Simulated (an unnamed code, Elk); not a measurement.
## MgTl: near-edge spectrum at the Mg K edge

```
Mg Tl
1.0
     3.63500    0.00000    0.00000
     0.00000    3.63500    0.00000
     0.00000    0.00000    3.63500
Mg Tl
1 1
Cartesian
  0.0000 0.0000 0.0000
  1.8175 1.8175 1.8175
```

Atom numbers follow the list: Mg1, Tl2.

The conventional cell has a = 3.635 Å, b = 3.635 Å, c = 3.635 Å, α = 90.00°, β = 90.00°, γ = 90.00°. Mg (atom 1) is surrounded by 8 Tl at 3.15 Å. Tl (atom 2) has 8 Mg at 3.15 Å as nearest neighbours.

The cell is COD entry 1523145, as deposited and not checked against the literature; nothing was relaxed. It is an old determination, and later ones may differ.

No spin–orbit coupling, which matters for the heavy atoms here.

Theory: DFT, PBE, all-electron APW+lo, Dirac cores, scalar-relativistic bands (Elk 11.2.3 with local patches).

Sampling and basis: a Γ-centred 9×9×9 k mesh, Fermi–Dirac smearing of 0.272 eV, R·Kmax = 8 on the mean sphere radius, lmax = 10, no spin polarisation; Elk's stock basis has no local orbital for empty d or f shells, so empty levels can lie too high; the unnamed code's LAPW agrees with Elk's plain run of this crystal in finding no gap (where the two part, Elk's levels and gaps are left out).

The Mg 1s shell is put among the bands by a local orbital, and Im ε is summed over dipole transitions between independent particles: no core hole and no many-body shifts, Lorentzian width 0.27 eV, then smoothed by a Gaussian of σ = 0.45 eV. The mean is that of the xx, yy and zz components. Energies count from the threshold (the core level to the lowest empty state), 1256 eV on the Kohn–Sham scale; measured edges lie higher. Heights depend on the basis, and the smearing of the occupations adds weight just under the threshold. Peak positions grow less certain, by 1 to 2 eV, past some 12 eV over an onset, and fine ripples come from the finite k mesh.

Intensity scaled to 100 at the maximum of the mean:

```json
{"E − threshold (eV)": "-1.5", "mean": "3"}
{"E − threshold (eV)": "-0.5", "mean": "7"}
{"E − threshold (eV)": "0.4", "mean": "17"}
{"E − threshold (eV)": "1.4", "mean": "29"}
{"E − threshold (eV)": "2.3", "mean": "37"}
{"E − threshold (eV)": "3.3", "mean": "43"}
{"E − threshold (eV)": "4.2", "mean": "43"}
{"E − threshold (eV)": "5.2", "mean": "48"}
{"E − threshold (eV)": "6.1", "mean": "51"}
{"E − threshold (eV)": "7.1", "mean": "65"}
{"E − threshold (eV)": "8.0", "mean": "88"}
{"E − threshold (eV)": "9.0", "mean": "98"}
{"E − threshold (eV)": "10.0", "mean": "72"}
{"E − threshold (eV)": "10.9", "mean": "61"}
{"E − threshold (eV)": "11.9", "mean": "48"}
{"E − threshold (eV)": "12.8", "mean": "49"}
{"E − threshold (eV)": "13.8", "mean": "48"}
{"E − threshold (eV)": "14.7", "mean": "41"}
{"E − threshold (eV)": "15.7", "mean": "39"}
{"E − threshold (eV)": "16.6", "mean": "34"}
{"E − threshold (eV)": "17.6", "mean": "33"}
```

Question: List the distinct peaks of the mean spectrum (prominence of 5 units or more within this range), on the full energy grid.

Answer: 8.7 eV (100).

Wall times with 2 atoms in the input: unnamed code, 13 s, on one thread (processor not recorded). The unnamed code was a development build.
